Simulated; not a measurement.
A plane-wave DFT run (scalar-relativistic PAW potentials unless the input names others): input and command.

```yaml
crystal:
  lattice:
    - [3.0846321664, 0.0, 0.0]
    - [0.0, 3.3316353334, 0.0]
    - [0.0, 0.0, 4.60047501]
  atoms:
    - { symbol: Si, position: [0.5, 0.5, 0.8424871115] }
    - { symbol: Si, position: [0.0, 0.0, 0.1575128885] }
    - { symbol: Ni, position: [0.5, 0.5, 0.3442449349] }
    - { symbol: Ni, position: [0.0, 0.0, 0.6557550651] }
basis:
  ecutwfc: 420
kpoints:
  mp_grid: { grid: [18, 16, 12], kspacing: 0.3 }
hamiltonian:
  xc: pbesol
scf:
  occupations: { method: gaussian, width: 0.1 }
  max_iter: 60
output:
  forces: true
  eigenvalues: true
  stress: true
```

```bash
dft run input.yaml --threads 1 --pin off --max-ram 2560MiB --backend cpu --events-out ev --progress --plain --runs-dir out
```

What is wrong with this input?

The program refuses it, because of a mesh typed together with a spacing (kpoints.mp_grid.kspacing: not typed → 0.3). Without that key it is accepted.

Abridged log:
```
Error: invalid value for `kpoints.mp_grid.kspacing`: mutually exclusive with `grid` — set one or the other
```